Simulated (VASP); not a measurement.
Input of a VASP 6.6.1 run:

File INCAR:

```
ALGO     = Fast           # electronic algorithm
EDIFF    = 1E-8           # SCF threshold, eV
ENCUT    = 520            # plane-wave cutoff, eV
GGA      = PE             # functional
ISIF     = 2              # what is computed and relaxed
ISMEAR   = -1             # smearing method
LASPH    = True           # aspherical terms in the spheres
LCHARG   = False          # write CHGCAR
LEFG     = True         
LREAL    = Auto         
LWAVE    = False          # write WAVECAR
NBANDS   = 67             # bands
NELM     = 100            # most SCF steps
PREC     = Accurate       # precision mode
SIGMA    = 0.02           # smearing width, eV
```

File KPOINTS:

```
k-points
0
Gamma
  10 10 1
```

The input POSCAR:

```
Al7C3N3
1.0
    3.2260000000      0.0000000000      0.0000000000
   -1.6130000000      2.7937979526      0.0000000000
    0.0000000000      0.0000000000     31.7000000000
Al C N
14 6 6
Direct
    0.3333333333      0.6666666667      0.4659000000
    0.6666666667      0.3333333333      0.9659000000
    0.0000000000      0.0000000000      0.3915000000
    0.0000000000      0.0000000000      0.8915000000
    0.0000000000      0.0000000000      0.1085000000
    0.0000000000      0.0000000000      0.6085000000
    0.0000000000      0.0000000000      0.2615000000
    0.0000000000      0.0000000000      0.7615000000
    0.3333333333      0.6666666667      0.1844000000
    0.6666666667      0.3333333333      0.6844000000
    0.3333333333      0.6666666667      0.0299000000
    0.6666666667      0.3333333333      0.5299000000
    0.3333333333      0.6666666667      0.3166000000
    0.6666666667      0.3333333333      0.8166000000
    0.0000000000      0.0000000000      0.3267000000
    0.0000000000      0.0000000000      0.8267000000
    0.3333333333      0.6666666667      0.2448000000
    0.6666666667      0.3333333333      0.7448000000
    0.0000000000      0.0000000000      0.0009000000
    0.0000000000      0.0000000000      0.5009000000
    0.0000000000      0.0000000000      0.1686000000
    0.0000000000      0.0000000000      0.6686000000
    0.3333333333      0.6666666667      0.4069000000
    0.6666666667      0.3333333333      0.9069000000
    0.3333333333      0.6666666667      0.0939000000
    0.6666666667      0.3333333333      0.5939000000
```

Potentials or basis: VASP PAW PBE potentials, release 64 (Al, C, N).

Run with:

```sh
$ cat potpaw_PBE.64/Al/POTCAR potpaw_PBE.64/C/POTCAR potpaw_PBE.64/N/POTCAR > POTCAR
$ mpirun -np 1 vasp_std > vasp.out
```

Q: What does it give for the largest force?

A: 2.828 eV/Å.

Q: Predict the pressure.

A: 4.7 GPa.

Q: Estimate the band gap on the k mesh.

A: None (metal or under the smearing width).

Electric field gradients, principal values (V/Å²):
```csv
atom,Vxx,Vyy,Vzz
1 Al,17.087,17.087,-34.174
2 Al,17.087,17.087,-34.174
3 Al,2.363,2.363,-4.725
4 Al,2.363,2.363,-4.725
5 Al,2.983,2.983,-5.967
6 Al,2.983,2.983,-5.967
7 Al,-17.387,-17.387,34.774
8 Al,-17.387,-17.387,34.774
9 Al,5.558,5.558,-11.117
10 Al,5.558,5.558,-11.117
11 Al,5.118,5.118,-10.235
12 Al,5.118,5.118,-10.235
13 Al,-30.381,-30.381,60.762
14 Al,-30.381,-30.381,60.762
15 C,-7.445,-7.447,14.893
16 C,-7.445,-7.447,14.893
17 C,0.172,0.174,-0.345
18 C,0.172,0.174,-0.345
19 C,-4.364,-4.366,8.730
20 C,-4.364,-4.366,8.730
21 N,4.475,4.479,-8.954
22 N,4.475,4.479,-8.954
23 N,1.374,1.378,-2.752
24 N,1.374,1.378,-2.752
25 N,-5.549,-5.553,11.102
26 N,-5.549,-5.553,11.102
```

Caveat: forces of over 1 eV/Å show positions far from the minimum, so gaps and moduli don't describe the material at rest.

Time and hardware: the VASP run behind this (26 atoms in its input) took 4.2 min of wall time on one MPI rank of Intel Xeon 6975P-C (Granite Rapids). The host was shared, so the time is rough.
